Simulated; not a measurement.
The system is SiRu.

```
CELL_PARAMETERS angstrom
2.91612 0.00000 0.00000
0.00000 2.91612 0.00000
0.00000 0.00000 2.91612
ATOMIC_POSITIONS crystal
Ru 0.00000 0.00000 0.00000
Si 0.50000 0.50000 0.50000
```

The cell comes from a database or a generator and needn't be the stable form of this composition.

Base run:

```yaml
Program: an electronic-structure code
Functional: PBEsol
Potentials_or_basis: all-electron LAPW, scalar-relativistic
Cutoff: 250 eV (chosen from the basis error)
Basis_error_allowed: 0.001 eV/atom
k_mesh: 9 × 9 × 9
Occupations: fermi-dirac, width 0.05 eV
Spin: no spin polarisation
```

Its results: pressure -1.4 GPa.

Q: The run is repeated on the same cell with these changes: functional from PBEsol to LDA. What comes out?

A: Pressure -6.1 GPa.

LDA binds more tightly than PBEsol, so the same cell stands under less pressure.

Wall times with 2 atoms in the input: PBEsol band structure, 7 s; LDA band structure, 7.6 s. They ran on one thread of Arm Neoverse V2. This isn't a like-for-like benchmark. The hosts were shared, so the times are rough. The program was a development build.
